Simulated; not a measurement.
Sr2N: frozen-core PAW against all-electron methods

```
Sr N
1.0
     1.88110    1.08605    6.52967
    -1.88110    1.08605    6.52967
     0.00000   -2.17211    6.52967
Sr N
2 1
Direct
  0.26390 0.26390 0.26390
  0.73610 0.73610 0.73610
  0.00000 0.00000 0.00000
```

Atoms are numbered in the order listed.

The cell is COD entry 1535927, as deposited and not checked against the literature; nothing was relaxed.

All numbers are computed: DFT, PBE, PAW with the program's default frozen-core files, scalar-relativistic; DFT, PBE, all-electron PAW with datasets made for the crystal, scalar-relativistic; DFT, PBE, all-electron LAPW, scalar-relativistic.

For PAW: a Γ-centred 8×8×8 k mesh, Fermi–Dirac smearing of 0.03 eV, cutoff 420 eV, no spin polarisation. The crystal-made all-electron datasets (AE datasets) take a cutoff of 240 eV at this cell. LAPW targets a basis error of 1 meV/atom. The runs share mesh, smearing and spin set-up. Plane-wave (PAW) pressures include the program's estimate of the Pulay term.

Stress and pressure are positive in compression.

No spin–orbit coupling: at heavy atoms the gradients can be off by tens of per cent for that reason.

In a metal, gradients converge slowly with the k mesh: the values move by tens of per cent from one mesh to another, at times in sign, so only the comparison on one mesh counts.

Levels count from the Fermi level.

| quantity | PAW | AE datasets | LAPW |
| --- | --- | --- | --- |
| pressure (GPa) | 3.40 | 3.41 | 3.41 |
| stress xx (GPa) | 3.03 | 3.04 | 3.04 |
| stress zz (GPa) | 4.14 | 4.14 | 4.14 |
| force on Sr1, z (eV/Å) | -0.029 | -0.029 | -0.029 |
| highest filled level at Γ (eV) | -1.462 | -1.462 | -1.462 |
| lowest empty level at Γ (eV) | 3.292 | 3.292 | 3.292 |
| highest filled level at T (eV) | -0.633 | -0.633 | -0.633 |
| lowest empty level at T (eV) | 1.044 | 1.045 | 1.045 |
| highest filled level at H2 (eV) | -1.315 | -1.315 | -1.315 |
| lowest empty level at H2 (eV) | 0.943 | 0.944 | 0.943 |
| field gradient Vzz at Sr1 (10²¹ V/m²) | -0.74 | -0.75 | – |
| field gradient Vzz at N3 (10²¹ V/m²) | 0.62 | 0.62 | – |

PAW's pressure differs from the LAPW value by about 0.01 GPa or less.

Time and hardware: 3 timed runs behind this (inputs of 3 atoms) took 18 to 44 s of wall time each, on one thread (processor not recorded). The program was a development build.
